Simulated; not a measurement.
Crystal: CrB2.

```
Cr B
1.0
     2.97000    0.00000    0.00000
    -1.48500    2.57210    0.00000
     0.00000    0.00000    3.07000
Cr B
1 2
Direct
  0.00000 0.00000 0.00000
  0.66667 0.33333 0.50000
  0.33333 0.66667 0.50000
```

```yaml
Program: an electronic-structure code
Task: relaxation of cell and atoms
Functional: BLYP
Potentials_or_basis: built-in PAW
Cutoff: "420 eV (not typed: the program's choice for these potentials)"
k_mesh: 10 × 10 × 9
Occupations: fermi-dirac, width 0.05 eV
Spin: collinear spin, ferromagnetic start
Starting_moments: "[3.0, 0.0, 0.0] μB"
```

At the start: volume 7.82 Å³/atom.

Problem. How do energy, volume and symmetry change on relaxing?

Solution. It ends after 7 steps and the volume is 7.96 Å³/atom (+1.8 %); space group P6/mmm (No. 191, to 0.05 Å); moment 1.34 μB per cell.

The path:
```
step  energy change (eV)  largest force (eV/Å)  volume (Å³)
   1              0.0000                0.0000        23.45
   2             -0.0052                0.0000        23.69
   3             -0.0060                0.0000        23.85
   4             -0.0059                0.0000        23.87
   5             -0.0068                0.0000        23.87
   6             -0.0068                0.0000        23.88
   7             -0.0068                0.0000        23.88
```

Final structure:
```
CELL_PARAMETERS angstrom
2.97697 0.00000 0.00000
-1.48848 2.57813 0.00000
0.00000 0.00000 3.11134
ATOMIC_POSITIONS crystal
Cr 0.00000 0.00000 0.00000
B 0.66667 0.33333 0.50000
B 0.33333 0.66667 0.50000
```

Caveat: the plane-wave basis is chosen anew once the cell has moved, so the energies of steps on either side of that aren't comparable; the pressure holds a Pulay correction of +0.3 GPa for the finite cutoff; a cell with one magnetic atom can't hold antiferromagnetic order, which such compounds often take; the PAW data sets come from PBE, with cores solved anew for the run's functional, which leaves a small shift of forces and pressure.

Timing: the BLYP cell relaxation behind this (3 atoms in its input) took 9.6 s of wall time on 2 threads of Intel Xeon Platinum 8488C (Sapphire Rapids), with a peak memory of 0.41 GiB. The command was `dft run input.yaml --threads 2 --pin off --max-ram 5632MiB --backend cpu --events-out ev --progress --plain --runs-dir out`. The host was shared, so the time is rough. The program was a development build.
